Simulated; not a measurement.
# LaGe (Cmcm): response to moved atoms and strain, part 2 of 2

How does LaGe (Cmcm) push back when it is distorted? Each run changes the relaxed cell in one way.

DFT PBE, scalar-relativistic, plane waves, PAW.

## (5) Strain e1 = +0.01, atoms carried along

File input.yaml:

```yaml
crystal:
  lattice:
    - [2.3166459899, -6.9488191414, 0.0]
    - [2.3166459899, 6.9488191414, 0.0]
    - [0.0, 0.0, 6.780576957]
  atoms:
    - { symbol: La, position: [0.9529807071, 0.0470192929, 0.75] }
    - { symbol: La, position: [0.0470192929, 0.9529807071, 0.25] }
    - { symbol: La, position: [0.7742701269, 0.2257298731, 0.25] }
    - { symbol: La, position: [0.2257298731, 0.7742701269, 0.75] }
    - { symbol: Ge, position: [0.5989352571, 0.4010647429, 0.554559304] }
    - { symbol: Ge, position: [0.4010647429, 0.5989352571, 0.054559304] }
    - { symbol: Ge, position: [0.4010647429, 0.5989352571, 0.445440696] }
    - { symbol: Ge, position: [0.5989352571, 0.4010647429, 0.945440696] }
basis:
  ecutwfc: 420
  ecutrho_ratio: 4
kpoints:
  mp_grid: { grid: [8, 8, 4] }
hamiltonian:
  xc: pbe
scf:
  occupations: { method: gaussian, width: 0.05 }
output:
  forces: true
  stress: true
  eigenvalues: true
```

On the command line:

```
> dft run input.yaml --threads 4 --pin off --max-ram 8192MiB --backend cpu --events-out ev --progress --plain --runs-dir out
```

Output, shortened:

```text
Warning: RAYON_NUM_THREADS=4 ignored (pool sized by the plan → 4); use --threads N
[...]
Pseudopotentials: kind: paw
Pseudopotential: La, paw, valence charge 11, recommended cutoff 420 eV (normal), La.paw
Pseudopotential: Ge, paw, valence charge 14, recommended cutoff 420 eV (normal), Ge.paw
Functional definition: PBE
[...]
Crystal: 8 atoms, lattice volume = 218.307 Å³
Basis set: ecut = 420 eV, 4271 PW (Γ), exchange–correlation on 100×100×96 points (8 copies of the dense FFT grid, shifted against one another)
Bands: 60, of which v1, the nominal top of the filled ones, is band 50 counted from 1 (49 counted from 0)
Symmetry: 8 space group operations
Space group: Cmcm (ITA 63), of the structure as read, at distance tolerance 6.0e-5 Å
k-points: 63 of 256
[...]
SCF iter   1: F=—  HF=-42187.142760 eV  |F-HF|=—  |Δ(HF+E_count)|=         —  Δρ=3.22e-3  dr2=8.69e-2  ethr=1.77e-3  ⟨swp⟩=6.7  Hψ=15046  notcnv=0
[...]
SCF converged after 7 iterations
Free energy (F): -42187.128561 eV
[...]
E sigma→0 (E₀):  -42187.124774 eV
Entropy (-TS):   -0.007575 eV (-0.947 meV/atom)
Fermi energy:    11.178141 eV
[...]
--- Forces (eV/Å), atoms counted from 1 ---
  atom   1  La     0.00000000    -0.00065866     0.00000000
  atom   2  La     0.00000000     0.00065866     0.00000000
  atom   3  La     0.00000000    -0.05320069     0.00000000
  atom   4  La     0.00000000     0.05320069     0.00000000
  atom   5  Ge     0.00000000     0.00676096    -0.00550203
  atom   6  Ge     0.00000000    -0.00676096    -0.00550203
  atom   7  Ge     0.00000000    -0.00676096     0.00550203
  atom   8  Ge     0.00000000     0.00676096     0.00550203
[...]
--- Stress (GPa, compression-positive) ---
       -1.104946       0.000000       0.000000
        0.000000      -0.427401       0.000000
        0.000000       0.000000      -0.476772
  P = ⅓ Tr σ = -0.6697 GPa (-6.697 kbar)
--- Band table (eV; the first three rows and the last of 63) ---
[...]
```

Wall time 15 s (4 threads of Intel Xeon Platinum 8488C (Sapphire Rapids), shared host); peak memory 1.2 GiB.

This gives: volume 27.288 Å³/atom, pressure -0.67 GPa, metallic.

Forces on the atoms, as numbers:

| atom | x (eV/Å) | y (eV/Å) | z (eV/Å) |
| --- | --- | --- | --- |
| La3 | 0.000 | -0.053 | 0.000 |
| La4 | 0.000 | 0.053 | 0.000 |
| Ge5 | 0.000 | 0.007 | -0.006 |
| Ge6 | 0.000 | -0.007 | -0.006 |
| Ge7 | 0.000 | -0.007 | 0.006 |
| Ge8 | 0.000 | 0.007 | 0.006 |

## (6) All atoms moved at random (σ = 0.03 Å), cell strained at random (1 %)

File input.yaml:

```yaml
crystal:
  lattice:
    - [2.2785802801, -7.112097197, -0.0343877149]
    - [2.2702866637, 7.1093595892, -0.0046218389]
    - [-0.0576592961, 0.014522598, 6.7754291006]
  atoms:
    - { symbol: La, position: [0.9565954706, 0.0533866274, 0.7533573393] }
    - { symbol: La, position: [0.0361880555, 0.9422416089, 0.2472403295] }
    - { symbol: La, position: [0.76463236, 0.2225437776, 0.2471916608] }
    - { symbol: La, position: [0.2299736996, 0.7751726073, 0.7472335025] }
    - { symbol: Ge, position: [0.589207409, 0.3986769651, 0.5536808407] }
    - { symbol: Ge, position: [0.4136140899, 0.6090813313, 0.0540176527] }
    - { symbol: Ge, position: [0.4047180357, 0.5956502881, 0.4507486324] }
    - { symbol: Ge, position: [0.6050708797, 0.4032467944, 0.9465300421] }
basis:
  ecutwfc: 420
  ecutrho_ratio: 4
kpoints:
  mp_grid: { grid: [8, 8, 4] }
hamiltonian:
  xc: pbe
scf:
  occupations: { method: gaussian, width: 0.05 }
output:
  forces: true
  stress: true
  eigenvalues: true
```

On the command line:

```
> dft run input.yaml --threads 4 --pin off --max-ram 8192MiB --backend cpu --events-out ev --progress --plain --runs-dir out
```

Output, shortened:

```text
Warning: RAYON_NUM_THREADS=4 ignored (pool sized by the plan → 4); use --threads N
[...]
[... 4 set-up lines as earlier in the session ...]
[...]
Crystal: 8 atoms, lattice volume = 219.139 Å³
Basis set: ecut = 420 eV, 4297 PW (Γ), exchange–correlation on 100×100×96 points (8 copies of the dense FFT grid, shifted against one another)
Bands: 60, of which v1, the nominal top of the filled ones, is band 50 counted from 1 (49 counted from 0)
[... 2 set-up lines as earlier in the session ...]
k-points: 132 of 256 (time reversal used)
[...]
SCF converged after 7 iterations
Free energy (F): -42187.042985 eV
[...]
E sigma→0 (E₀):  -42187.039398 eV
Entropy (-TS):   -0.007175 eV (-0.897 meV/atom)
Fermi energy:    11.099336 eV
[...]
--- Forces (eV/Å), atoms counted from 1 ---
  atom   1  La    -0.05056999    -0.22086387    -0.04619392
  atom   2  La     0.30988893     0.12717294     0.12102871
  atom   3  La     0.22813756    -0.25799851     0.12032780
  atom   4  La    -0.09209586     0.13290366     0.01867916
  atom   5  Ge     0.07513690    -0.19509516     0.09864434
  atom   6  Ge    -0.26982182     0.16867909     0.18549926
  atom   7  Ge    -0.06988907     0.24874184    -0.28171414
  atom   8  Ge    -0.13079285    -0.00354857    -0.21626692
[...]
--- Stress (GPa, compression-positive) ---
        0.005916       0.122213       0.969208
        0.122213      -1.755911       0.021576
        0.969208       0.021576      -0.428841
  P = ⅓ Tr σ = -0.7263 GPa (-7.263 kbar)
--- Band table (eV; the first three rows and the last of 132) ---
[...]
```

It took 41 s on 4 threads of Intel Xeon Platinum 8488C (Sapphire Rapids), shared host; peak memory 1.5 GiB.

Read off: volume 27.392 Å³/atom, pressure -0.73 GPa, metallic.

Forces on the atoms, as numbers:

| atom | x (eV/Å) | y (eV/Å) | z (eV/Å) |
| --- | --- | --- | --- |
| La1 | -0.051 | -0.221 | -0.046 |
| La2 | 0.310 | 0.127 | 0.121 |
| La3 | 0.228 | -0.258 | 0.120 |
| La4 | -0.092 | 0.133 | 0.019 |
| Ge5 | 0.075 | -0.195 | 0.099 |
| Ge6 | -0.270 | 0.169 | 0.185 |
| Ge7 | -0.070 | 0.249 | -0.282 |
| Ge8 | -0.131 | -0.004 | -0.216 |

## (7) All atoms moved at random (σ = 0.1 Å), cell strained at random (1 %)

File input.yaml:

```yaml
crystal:
  lattice:
    - [2.3443334531, -6.9430061638, 0.0482589459]
    - [2.3045002707, 6.9298577823, -0.0879753192]
    - [-0.058704033, -0.0664679063, 6.7237893246]
  atoms:
    - { symbol: La, position: [0.9565200112, 0.0396952619, 0.7559751174] }
    - { symbol: La, position: [0.0707342397, 0.9735616357, 0.2567979487] }
    - { symbol: La, position: [0.7980835846, 0.2193285904, 0.2498065752] }
    - { symbol: La, position: [0.2295510748, 0.8083986129, 0.7435149522] }
    - { symbol: Ge, position: [0.5675143035, 0.3907312051, 0.5477157787] }
    - { symbol: Ge, position: [0.37113673, 0.5796059629, 0.0750917009] }
    - { symbol: Ge, position: [0.3941201952, 0.5735990839, 0.4382507692] }
    - { symbol: Ge, position: [0.612339861, 0.4150796472, 0.9328471577] }
basis:
  ecutwfc: 420
  ecutrho_ratio: 4
kpoints:
  mp_grid: { grid: [8, 8, 4] }
hamiltonian:
  xc: pbe
scf:
  occupations: { method: gaussian, width: 0.05 }
output:
  forces: true
  stress: true
  eigenvalues: true
```

On the command line:

```
> dft run input.yaml --threads 4 --pin off --max-ram 8192MiB --backend cpu --events-out ev --progress --plain --runs-dir out
```

Output, shortened:

```text
Warning: RAYON_NUM_THREADS=4 ignored (pool sized by the plan → 4); use --threads N
[...]
[... 4 set-up lines as earlier in the session ...]
[...]
Crystal: 8 atoms, lattice volume = 216.778 Å³
Basis set: ecut = 420 eV, 4245 PW (Γ), exchange–correlation on 100×100×90 points (8 copies of the dense FFT grid, shifted against one another)
Bands: 60, of which v1, the nominal top of the filled ones, is band 50 counted from 1 (49 counted from 0)
[... 2 set-up lines as earlier in the session ...]
k-points: 132 of 256 (time reversal used)
[...]
SCF converged after 8 iterations
Free energy (F): -42186.334363 eV
[...]
E sigma→0 (E₀):  -42186.330383 eV
Entropy (-TS):   -0.007961 eV (-0.995 meV/atom)
Fermi energy:    11.324486 eV
[...]
--- Forces (eV/Å), atoms counted from 1 ---
  atom   1  La    -0.13646856     0.89123702     0.10652480
  atom   2  La    -1.09941773    -0.40517991    -0.78409380
  atom   3  La    -0.74423731     1.28245016     0.28520354
  atom   4  La    -0.61694240    -1.19273828    -0.00415005
  atom   5  Ge     0.96514560    -0.81244831     0.03325948
  atom   6  Ge     0.92791790    -0.54844602    -1.47640828
  atom   7  Ge     0.66238922     0.67273301     1.16770547
  atom   8  Ge     0.04162133     0.11240464     0.67195793
[...]
--- Stress (GPa, compression-positive) ---
        2.002791       0.411337       1.126994
        0.411337       2.151059       1.033932
        1.126993       1.033932       2.425276
  P = ⅓ Tr σ = 2.1930 GPa (21.930 kbar)
--- Band table (eV; the first three rows and the last of 132) ---
[...]
```

Wall time 46 s (4 threads of Intel Xeon Platinum 8488C (Sapphire Rapids), shared host); peak memory 1.5 GiB.

This gives: volume 27.097 Å³/atom, pressure 2.19 GPa, no gap.

Forces on the atoms, as numbers:

| atom | x (eV/Å) | y (eV/Å) | z (eV/Å) |
| --- | --- | --- | --- |
| La1 | -0.136 | 0.891 | 0.107 |
| La2 | -1.099 | -0.405 | -0.784 |
| La3 | -0.744 | 1.282 | 0.285 |
| La4 | -0.617 | -1.193 | -0.004 |
| Ge5 | 0.965 | -0.812 | 0.033 |
| Ge6 | 0.928 | -0.548 | -1.476 |
| Ge7 | 0.662 | 0.673 | 1.168 |
| Ge8 | 0.042 | 0.112 | 0.672 |

## (8) Results

What follows sums up all 2 parts.

| change | change of free energy (meV/atom) | largest force (eV/Å) | largest change of stress (GPa) |
| --- | --- | --- | --- |
| atom 1 (La) moved 0.12 Å along y | 4.49 | 0.589 | 0.41 |
| atom 8 (Ge) moved 0.05 Å along x | 0.77 | 0.246 | 0.04 |
| strain e6 = +0.01, atoms carried along | 0.40 | 0.042 | 0.48 |
| strain e1 = +0.01, atoms carried along | 0.92 | 0.053 | 1.13 |
| all atoms moved at random (σ = 0.03 Å), cell strained at random (1 %) | 11.62 | 0.382 | 1.75 |
| all atoms moved at random (σ = 0.1 Å), cell strained at random (1 %) | 100.19 | 1.828 | 2.46 |

Moving atom 1 by 0.12 Å meets a restoring force of 0.594 eV/Å along the move, a force constant of about 4.9 eV/Å². Moving atom 8 by 0.05 Å meets a restoring force of 0.246 eV/Å along the move, a force constant of about 4.9 eV/Å². The strain e6 = +0.01 changes that stress component by -0.48 GPa (compression positive), a ratio of 48 GPa; that is a secant over a finite strain with the atoms carried along, not the elastic constant. The strain e1 = +0.01 changes that stress component by -1.13 GPa (compression positive), a ratio of 113 GPa; that is a secant over a finite strain with the atoms carried along, not the elastic constant. No change lowers the energy by more than 0.5 meV/atom; other distortions weren't tried.
